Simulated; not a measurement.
**Run times of several calculations on WO3**

Cell: 16 atoms, space group P2_1/c, a = 3.944 Å, b = 7.781 Å, c = 7.539 Å, α = 90.00°, β = 90.10°, γ = 90.00°.

All runs are DFT with the program on 1 thread of Arm Neoverse V2 (aarch64; 8 cores open to the job, memory cap 3.0 GiB, no GPU), a shared host.

Problem. Rank the runs by wall time, shortest first.
A. single point, r2SCAN, 500 eV, 6×3×3 k-points, smearing 0.02 eV
B. single point, PBE with spin–orbit coupling, 420 eV, 6×3×3 k-points, smearing 0.02 eV
C. single point, PBE, 420 eV, 6×3×3 k-points, smearing 0.02 eV

Solution. C (30 s, 0.63 GiB), A (56 s, 1.1 GiB), B (4.5 min, 1.6 GiB).
